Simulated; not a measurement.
## BaLa₂In₂O₇: Field gradients at the nuclei

The cell is a COD entry, ions relaxed with PBE at fixed cell.

Space group P4_2/mnm (No. 136); a = 5.9141, c = 20.8310 Å.

```
site  Wyckoff  site symmetry       x       y       z
  Ba       4f           m.2m  0.2591  0.2591  0.0000
  La       8j            ..m  0.2750  0.2750  0.1852
  In       8j            ..m  0.2588  0.2588  0.3991
 O21       4e           2.mm  0.0000  0.0000  0.1350
 O25       8j            ..m  0.1846  0.1846  0.2894
 O33       4e           2.mm  0.0000  0.0000  0.4103
 O37       8h            2..  0.0000  0.5000  0.1139
 O45       4g           m.2m  0.8024  0.1976  0.0000
```

One atom of each set is listed.

The numbers come from a DFT calculation (PBE, plane waves and PAW, scalar-relativistic, 420 eV cutoff, Γ-centred 4×4×1 k-points, Fermi–Dirac smearing 0.02 eV).

V_zz is the principal component of the electric field gradient with the largest magnitude, η = (V_xx − V_yy)/V_zz and C_Q = eQV_zz/h.

¹³⁷Ba: I = 3/2, Q = 236.0 mb; ¹³⁹La: I = 7/2, Q = 206.0 mb; 113In: I = 9/2, Q = 761.0 mb; ¹⁷O: I = 5/2, Q = -25.58 mb. Q values from Pyykkö, Mol. Phys. 116, 1328 (2018).

**Question.** Which values are expected at the nuclei?

**Answer.** 

| site | atoms | first shell | V_xx, V_yy, V_zz (10²¹ V/m²) | η | C_Q (MHz) |
| --- | --- | --- | --- | --- | --- |
| Ba | 4 | 4 O at 2.72–2.75 Å; also 6 O at 3.16–3.23 Å | 5.08, 9.12, -14.20 | 0.28 | -81.0 |
| La | 8 | 7 O at 2.30–2.74 Å | -0.45, -8.67, 9.12 | 0.90 | 45.4 |
| In | 8 | 6 O at 2.11–2.37 Å | -1.12, -4.22, 5.34 | 0.58 | 98.3 |
| O21 | 4 | 2 In at 2.14 Å, 2 La at 2.53 Å | -1.76, -3.42, 5.18 | 0.32 | -3.21 |
| O25 | 8 | 3 La at 2.30–2.49 Å, 1 In at 2.37 Å | 0.22, 1.16, -1.38 | 0.68 | 0.856 |
| O33 | 4 | 2 In at 2.18 Å, angle 168°; also 2 La at 2.74 Å, 2 Ba at 2.75 Å | -2.83, -3.26, 6.09 | 0.07 | -3.77 |
| O37 | 8 | 2 In at 2.11 Å, angle 165°; also 2 La at 2.57 Å, 2 Ba at 3.16 Å | -2.86, -2.92, 5.78 | 0.01 | -3.58 |
| O45 | 4 | 2 In at 2.13 Å, angle 160°; also 4 Ba at 2.72–3.23 Å | -3.78, -4.24, 8.02 | 0.06 | -4.96 |

At O33, O37 and O45 V_zz points along the line of its two bonds (within 1°) in each case.

At this cell the principal stresses reach 5 GPa in size with PBE, which can matter for small gradients. Without spin–orbit coupling (the program notes it for Ba, In and La) the gradients can shift by some per cent, and by up to a factor of two, as the program warns.

The relaxation (8 steps) took 13 min of wall time (13 min of CPU time) and 2 GiB at its peak, on 1 thread of Intel Xeon Platinum 8175M CPU @ 2.50GHz (Skylake/Cascade Lake) (x86_64; 4 cores open to the job, memory cap 3.0 GiB, no GPU), a shared host with a load of 1.3 a core.
